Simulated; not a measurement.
**How much do the gradients of V2O5 depend on the method?**

Cell: a structure deposited in the COD whose atoms were relaxed with PBE, the cell held.

```cif
data_V2O5
_symmetry_space_group_name_H-M 'Pmmn:1'
_symmetry_Int_Tables_number 59
_cell_length_a 3.5450
_cell_length_b 11.4980
_cell_length_c 4.3450
_cell_angle_alpha 90.000
_cell_angle_beta 90.000
_cell_angle_gamma 90.000
loop_
_atom_site_label
_atom_site_type_symbol
_atom_site_symmetry_multiplicity
_atom_site_Wyckoff_symbol
_atom_site_fract_x
_atom_site_fract_y
_atom_site_fract_z
V V 4 e 0.0000 0.1485 0.8845
O5 O 4 e 0.0000 0.3191 0.0053
O9 O 2 a 0.0000 0.0000 0.9958
O11 O 4 e 0.0000 0.1450 0.5198
```

One atom of each set is listed.

First run. All values are calculated (DFT, PBE, plane waves and PAW, scalar-relativistic, 420 eV cutoff, Γ-centred 6×2×5 k-points, Fermi–Dirac smearing 0.02 eV), not measured.

```json
{"site": "V", "V_zz (10²¹ V/m²)": "0.70", "η": "0.92"}
{"site": "O5", "V_zz (10²¹ V/m²)": "-4.97", "η": "0.71"}
{"site": "O9", "V_zz (10²¹ V/m²)": "-5.93", "η": "0.01"}
{"site": "O11", "V_zz (10²¹ V/m²)": "-1.20", "η": "0.62"}
```

Second run. The same atoms and settings, except that the functional is r2SCAN and the cutoff is 500 eV.

Q: What does the second run give?

A: 

```csv
site,V_zz,η,change of V_zz
V,0.66,0.23,-0.04
O5,-5.13,0.75,-0.16
O9,-6.11,0.11,-0.18
O11,-0.82,0.86,+0.38
```

The largest change of V_zz is on O11, from -1.20 to -0.82. In per cent, |V_zz| changes by -6 on V, -31 to +3 on O (all sites that start above 0.5). Where |V_zz| stays above 0.1, η moves most on V, from 0.92 to 0.23.

The database entry as given showed forces above 3 eV/Å or a pressure above 30 GPa, though relaxing it moves no atom far.
For the second run: The largest force is 0.6 eV/Å, so the atoms aren't at the calculated equilibrium and relaxing them would move these values.

Timing: of two timed runs behind this (inputs of 14 atoms), the shorter took 33 s of wall time and the longer 51 s, on one thread of Intel Xeon Platinum 8488C (Sapphire Rapids). Launch command: `dft run input.yaml --threads 1 --pin off --max-ram 2560MiB --backend cpu --events-out ev --progress --plain --runs-dir out`. The hosts were shared with other jobs. The program was a development build.
